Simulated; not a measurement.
# H4SO5, one structure, two calculations

Cell: a Materials Project structure (computed, not necessarily an observed phase), its atoms then relaxed with PBE in this cell.

```
H S O
1.0
     7.09940    0.00000    0.00000
     0.00000    6.94262    0.00000
    -2.38817    0.00000    7.65474
H S O
16 4 20
Direct
  0.77194 0.33518 0.70401
  0.22806 0.83518 0.79599
  0.22806 0.66482 0.29599
  0.77194 0.16482 0.20401
  0.27635 0.88246 0.22449
  0.72365 0.38246 0.27551
  0.59210 0.19619 0.58152
  0.40790 0.69619 0.91848
  0.40790 0.80381 0.41848
  0.59210 0.30381 0.08152
  0.89864 0.81863 0.39070
  0.10136 0.31863 0.10930
  0.10136 0.18137 0.60930
  0.89864 0.68137 0.89070
  0.72365 0.11754 0.77551
  0.27635 0.61754 0.72449
  0.74960 0.65448 0.53988
  0.25040 0.15448 0.96012
  0.25040 0.34552 0.46012
  0.74960 0.84552 0.03988
  0.65947 0.51142 0.40548
  0.93871 0.75829 0.00424
  0.06129 0.24171 0.99576
  0.93871 0.74171 0.50424
  0.73104 0.30263 0.17097
  0.26896 0.80263 0.32903
  0.26896 0.69737 0.82903
  0.73104 0.19737 0.67097
  0.34053 0.48858 0.59452
  0.65947 0.98858 0.90548
  0.61531 0.81458 0.54262
  0.38469 0.31458 0.95738
  0.38469 0.18542 0.45738
  0.61531 0.68542 0.04262
  0.83120 0.56181 0.71413
  0.16880 0.06181 0.78587
  0.16880 0.43819 0.28587
  0.83120 0.93819 0.21413
  0.06129 0.25829 0.49576
  0.34053 0.01142 0.09452
```

Atoms are numbered from 1 in the order listed; like atoms form one site, named after its first atom.

First run. Level of theory: DFT, PBE, plane waves and PAW, scalar-relativistic, 420 eV cutoff, Γ-centred 4×4×3 k-points, Fermi–Dirac smearing 0.02 eV.

```json
{"site": "H1", "atom": "1", "V_zz (10²¹ V/m²)": "2.50", "η": "0.15"}
{"site": "H5", "atom": "5", "V_zz (10²¹ V/m²)": "2.32", "η": "0.13"}
{"site": "H7", "atom": "7", "V_zz (10²¹ V/m²)": "1.99", "η": "0.16"}
{"site": "H11", "atom": "11", "V_zz (10²¹ V/m²)": "2.37", "η": "0.15"}
{"site": "S", "atom": "17", "V_zz (10²¹ V/m²)": "3.61", "η": "0.35"}
{"site": "O21", "atom": "21", "V_zz (10²¹ V/m²)": "13.56", "η": "0.13"}
{"site": "O22", "atom": "22", "V_zz (10²¹ V/m²)": "14.53", "η": "0.89"}
{"site": "O25", "atom": "25", "V_zz (10²¹ V/m²)": "-12.93", "η": "0.12"}
{"site": "O31", "atom": "31", "V_zz (10²¹ V/m²)": "13.22", "η": "0.11"}
{"site": "O35", "atom": "35", "V_zz (10²¹ V/m²)": "13.62", "η": "0.27"}
```

Second run. The same atoms and settings, except that the functional is r2SCAN and the cutoff is 500 eV.

(1) Given the first result, estimate the second.

## Answers

(1) 

```
site  atom    V_zz     η  change of V_zz
  H1     1    2.40  0.16           -0.10
  H5     5    2.21  0.14           -0.11
  H7     7    1.88  0.17           -0.11
 H11    11    2.27  0.17           -0.10
   S    17    3.88  0.34           +0.27
 O21    21   13.98  0.13           +0.42
 O22    22   14.94  0.89           +0.41
 O25    25  -13.13  0.12           -0.20
 O31    31   13.68  0.10           +0.46
 O35    35   14.10  0.25           +0.48
```

The largest change of V_zz is on O35, from 13.62 to 14.10. In per cent, |V_zz| changes by -6 to -4 on H, +7 on S, +2 to +4 on O (all sites that start above 0.5).

For the second run: The largest force is 0.7 eV/Å, so the atoms aren't at the calculated equilibrium and relaxing them would move these values.

Of two timed runs behind this (inputs of 40 atoms), the shorter took 4.1 min of wall time and the longer 8.1 min, on one thread of Arm Neoverse V1. Launch command: `dft run input.yaml --threads 1 --pin off --max-ram 3072MiB --backend cpu --events-out ev --progress --plain --runs-dir out`. The hosts were shared, and the program was a development build.
